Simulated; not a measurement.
# LuN: band structure with PBEsol

The system is LuN.

```
Lu N
1.0
     0.00000    2.38300    2.38300
     2.38300    0.00000    2.38300
     2.38300    2.38300    0.00000
Lu N
1 1
Direct
  0.00000 0.00000 0.00000
  0.50000 0.50000 0.50000
```

```json
{"Program": "unnamed code", "Task": "band structure", "Functional": "PBEsol", "Potentials or basis": "all-electron LAPW, inner shells corrected to Dirac's equation", "Cutoff": "307 eV (chosen from the basis error)", "Basis error allowed": "0.001 eV/atom", "k mesh": "10 × 10 × 10", "Occupations": "fermi-dirac, width 0.05 eV", "Spin": "no spin polarisation"}
```

```
Pressure                : -6.8 GPa
Band gap along the path : none (metal or under the smearing width)
```

Levels at the corners of the path, in eV from the Fermi level:
```tsv
point	band 20	band 21	band 22	band 23	band 24	band 25	band 26	band 27	band 28	band 29
Γ	-3.19	-3.19	0.09	0.09	0.09	3.19	3.19	3.19	3.35	5.45
X	-3.24	-3.23	-2.36	-0.58	-0.58	-0.09	7.47	7.54	8.77	8.77
W	-3.23	-3.20	-2.38	-2.21	-2.21	4.21	4.21	8.13	8.79	8.89
K	-3.23	-3.22	-2.67	-2.37	-1.56	2.46	6.70	7.75	8.52	9.50
Γ	-3.19	-3.19	0.09	0.09	0.09	3.19	3.19	3.19	3.35	5.45
L	-3.21	-3.18	-3.18	-2.70	-2.70	5.98	6.61	6.91	6.91	11.22
U	-3.23	-3.22	-2.67	-2.37	-1.56	2.46	6.70	7.75	8.52	9.50
W	-3.23	-3.20	-2.38	-2.21	-2.21	4.21	4.21	8.13	8.79	8.89
```

It took 17 s on 1 thread of Arm Neoverse V1 (shared host), peak memory 0.33 GiB.

Caveat: spin-orbit coupling is left out, which moves the levels of the heavy elements.
